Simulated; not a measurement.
**AlAs under changes of volume**

One of the cells (22.675 Å³/atom); the others are scaled copies at fixed shape and fractional positions:

```
CELL_PARAMETERS angstrom
0.00000 2.83040 2.83040
2.83040 0.00000 2.83040
2.83040 2.83040 0.00000
ATOMIC_POSITIONS crystal
As 0.75000 0.75000 0.75000
Al 0.00000 0.00000 0.00000
```

- Program: an electronic-structure code
- Functional: PBE
- Potentials or basis: built-in PAW
- Cutoff: 420 eV (not typed: the program's choice for these potentials)
- k mesh: 8 × 8 × 8
- Occupations: fermi-dirac, width 0.05 eV
- Spin: no spin polarisation

```csv
volume (Å³/atom),energy over the lowest point (meV/atom),pressure (GPa),gap on the mesh (eV)
21.314,50.44,8.1,1.33
21.768,30.50,6.1,1.37
22.221,15.99,4.2,1.41
22.675,?,?,?
23.128,1.19,1.1,1.48
23.582,0.00,-0.2,1.51
24.035,2.43,-1.4,1.54
```

Task: What does the run at 22.675 Å³/atom give?

Result: Energy over the lowest point 6.37 meV/atom; pressure 2.6 GPa; gap on the mesh 1.44 eV.

Worked out: A Birch-Murnaghan fit of order 3 (a polynomial in V^(-2/3)) to the other rows has its minimum at 23.50 Å³/atom with B0 = V·E''(V) = 67 GPa and B' = 4.2. It gives 6.37 meV/atom at 22.675 Å³/atom, against the run's 6.37, and -dE/dV = 2.6 GPa, against 2.6. A straight line through the other rows of the gap, of slope 1.75 eV per unit of ln V, gives 1.44 eV, against the run's 1.44.

Energies are extrapolated to zero smearing.

A mesh can miss the band edges. Spin-orbit coupling on As is left out.

Timing: 7 timed runs behind this (PBE single point; inputs of 2 atoms) needed 1.2 to 1.6 s of wall time each (median 1.2 s), on one thread of Intel Xeon at 2.3 GHz. Launch command: `dft run input.yaml --threads 1 --pin off --max-ram 3584MiB --backend cpu --events-out ev --progress --plain --runs-dir out`. The hosts were shared with other jobs. The program was a development build.
